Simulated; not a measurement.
# Pt: the effect of functional

The system is Pt.

```
Pt
1.0
    -1.56281    1.56281    1.56281
     1.56281   -1.56281    1.56281
     1.56281    1.56281   -1.56281
Pt
1
Direct
  0.00000 0.00000 0.00000
```

This isn't the form of Pt at room conditions, which is fcc.

The cell isn't the ideal one: volume scaled by 0.96.

Alike in all runs:

```yaml
Program: an electronic-structure code
Task: single point
Potentials_or_basis: all-electron LAPW, scalar-relativistic
Cutoff: 286 eV (chosen from the basis error)
Basis_error_allowed: 0.001 eV/atom
k_mesh: 12 × 12 × 12
Occupations: fermi-dirac, width 0.05 eV
Spin: no spin polarisation
```

```csv
functional,pressure (GPa)
LDA,-6.6
PBEsol,?
r2SCAN,3.4
```

Problem. What does the run with functional PBEsol give?

Solution. Pressure -1.3 GPa.

Cost: 3 timed runs behind this needed 10 to 17 s of wall time each, on one thread of Arm Neoverse N1 or Arm Neoverse V2. The hosts were shared with other jobs. The program was a development build.
